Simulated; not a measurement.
NbRu: levels with and without spin–orbit coupling

```
Nb Ru
1.0
     3.18400    0.00000    0.00000
     0.00000    3.18400    0.00000
     0.00000    0.00000    3.18400
Nb Ru
1 1
Cartesian
  0.0000 0.0000 0.0000
  1.5920 1.5920 1.5920
```

Atom numbers follow the list: Nb1, Ru2.

The cell is COD entry 1523398, as deposited and not checked against the literature; nothing was relaxed.

Spin polarisation is left out, and whether a magnetic state lies lower isn't shown here.

Levels of theory: DFT, PBE, all-electron LAPW, scalar-relativistic; DFT, PBE, all-electron LAPW, Dirac equation with spin-orbit coupling.

Numerical set-up: a Γ-centred 10×10×10 k mesh, Fermi–Dirac smearing of 0.05 eV, basis error target 0.25 meV/atom, no spin polarisation.

Levels between -6 and 3 eV, each run counted from its own valence-band top where it has a gap, else its Fermi level. Scalar levels are listed once for both spins; with the coupling every spinor state is counted. Levels near the edges of the range can cross them.

Problem. At Γ (0.000, 0.000, 0.000) the scalar-relativistic levels are -5.63 (×2), -2.26 (×3), 0.82 (×2). What are they with spin–orbit coupling?

Solution. -5.63 (×4), -2.33 (×4), -2.14 (×2), 0.83 (×4).

Problem. At R (0.500, 0.500, 0.500) the scalar-relativistic levels are -3.42 (×3), -2.85 (×3), -0.18 (×2). What are they with spin–orbit coupling?

Solution. -3.44 (×2), -3.42 (×4), -2.96 (×2), -2.80 (×4), -0.17 (×4).

Problem. At M (0.500, 0.500, 0.000) the scalar-relativistic levels are -5.67, -5.49, -3.89 (×2), -0.25, 0.09, 1.04 (×2), 1.32. What are they with spin–orbit coupling?

Solution. -5.67 (×2), -5.49 (×2), -3.93 (×2), -3.87 (×2), -0.26 (×2), 0.09 (×2), 1.03 (×4), 1.32 (×2).

Of two timed runs behind this (inputs of 2 atoms), the shorter took 17 s of wall time and the longer 5.1 min, on one thread (processor not recorded). The program was a development build.
